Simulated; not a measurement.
Input deck for the program, then the block of the output on the nuclei.

The cell is a refined structure from the COD.

```yaml
crystal:
  lattice:
    - [5.5769, 0.0, 0.0]
    - [0.0, 4.8986, 0.0]
    - [-2.8900489352, 0.0, 4.8716572655]
  atoms:
    - { symbol: W, position: [0.2309, 0.9912, 0.0147], spin: 2.0 }
    - { symbol: W, position: [0.7691, 0.4912, 0.4853], spin: 2.0 }
    - { symbol: W, position: [0.7691, 0.0088, 0.9853], spin: 2.0 }
    - { symbol: W, position: [0.2309, 0.5088, 0.5147], spin: 2.0 }
    - { symbol: O, position: [0.1138, 0.2212, 0.2345] }
    - { symbol: O, position: [0.8862, 0.7212, 0.2655] }
    - { symbol: O, position: [0.8862, 0.7788, 0.7655] }
    - { symbol: O, position: [0.1138, 0.2788, 0.7345] }
    - { symbol: O, position: [0.3901, 0.6981, 0.2985] }
    - { symbol: O, position: [0.6099, 0.1981, 0.2015] }
    - { symbol: O, position: [0.6099, 0.3019, 0.7015] }
    - { symbol: O, position: [0.3901, 0.8019, 0.7985] }
magnetization:
  spin_polarized: true
kpoints:
  mp_grid: { grid: [8, 8, 8] }
scf:
  occupations: { method: fermi_dirac, width: 0.05 }
hamiltonian:
  xc: pbe
  pseudopotentials: { kind: paw }
output:
  forces: true
  stress: true
  populations: true
  efg: { quadrupole_moments_barn: { O: -0.02558 }, contact_densities: true }
```

```sh
dft run input.yaml --threads 4 --pin off --max-ram 8192MiB --backend cpu --events-out ev --progress --plain --runs-dir out
```

Of the output, the block on the nuclei alone is shown; the set-up, the SCF iterations, energies, forces and stress are cut. One atom of each set with nearly equal values is shown.

```
--- PAW observables at the nuclei: V_zz in 10²¹ V/m², potentials from the cell's mean, atoms counted from 1 ---
  atom   1  W  V_zz =    -7.879761   η = 0.6492   by run symmetry: allowed
            electrostatic potential = -14808.747487 V   contact ρ = 8822001.237890 e/Å³   contact ρ_s (e/Å³): all electrons +0.000005, valence +0.000009
  atom   5  O  V_zz =    +3.369781   η = 0.6064   by run symmetry: allowed   C_q = -2.0843 MHz
            electrostatic potential = -629.781724 V   contact ρ = 2156.581290 e/Å³   contact ρ_s (e/Å³): all electrons -0.000007, valence -0.000008
  atom   9  O  V_zz =    -2.781230   η = 0.7054   by run symmetry: allowed   C_q = +1.7203 MHz
            electrostatic potential = -630.063807 V   contact ρ = 2156.311925 e/Å³   contact ρ_s (e/Å³): all electrons -0.000009, valence -0.000010
```

At this cell the PBE pressure is 6 GPa, so with PBE the cell would grow if it were relaxed. The largest force is 0.3 eV/Å, so the atoms aren't at the calculated equilibrium and relaxing them would move these values. With no gap above 0.1 eV, as in a metal, the gradients converge slowly in k; expect changes of a tenth or more on a denser mesh. Without spin–orbit coupling the gradients at and beside W can be off by some per cent, at some sites by more. The start moments die out, and the run ends without spin.

A run of the calculation behind this (12 atoms in its input) needed 99 s of wall time on 4 threads of Intel Xeon Platinum 8259CL (Skylake/Cascade Lake), with a peak memory of 2.1 GiB. The host was shared, so the time is rough. The program was a development build.
